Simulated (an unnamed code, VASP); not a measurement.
## TiTe: VASP beside the unnamed code

```
CELL_PARAMETERS angstrom
3.91735 0.00000 0.00000
-1.95868 3.39253 0.00000
0.00000 0.00000 6.52858
ATOMIC_POSITIONS crystal
Te 0.66667 0.33333 0.75000
Te 0.33333 0.66667 0.25000
Ti 0.00000 0.00000 0.50000
Ti 0.00000 0.00000 0.00000
```

Change from the starting cell: volume scaled by 1.06.

Alike in both runs: task single point; functional PBE; k mesh 8 × 8 × 4; occupations fermi-dirac, width 0.05 eV; no spin polarisation.

|  | VASP | unnamed code |
| --- | --- | --- |
| version | VASP 6.6.1 | unnamed code |
| potentials or method | VASP PAW PBE potentials, release 64 (Te, Ti_sv) | unnamed-code PAW |
| plane-wave cutoff (eV) | 520 | 420 |
| valence electrons in the cell | 36 | 56 |

```tsv
	VASP	unnamed code	unnamed code less VASP
gap on the k mesh at the Fermi level (eV)	none	none	-
pressure (GPa)	1.8	1.8	0.00
largest component of the traceless stress (GPa)	2.72	2.70	-0.011
```

A gap of «none» marks a metal or a gap that the smearing closes. With one functional, cell and mesh, what is left measures potentials, basis and numerics. The two sets of potentials don't hold the same shells in valence.

The runs have no spin-orbit coupling, so splittings on Te are missing.

Run times:

|  | VASP | unnamed code |
| --- | --- | --- |
| wall time | not given | 2.3 s |
| run on | 1 core | 2 threads |
| processor | Intel Xeon Platinum 8559C (Emerald Rapids) | Arm Neoverse V1 |
| launch command | `mpirun -np 1 vasp_std > vasp.out` | `dft run input.yaml --threads 2 --pin off --max-ram 5120MiB --backend cpu --events-out ev --progress --plain --runs-dir out` |

Each run was timed once on a host shared with other jobs, which can slow it. A run may also have computed things that aren't shown. The unnamed code was a development build. These times show the scale of the cost.
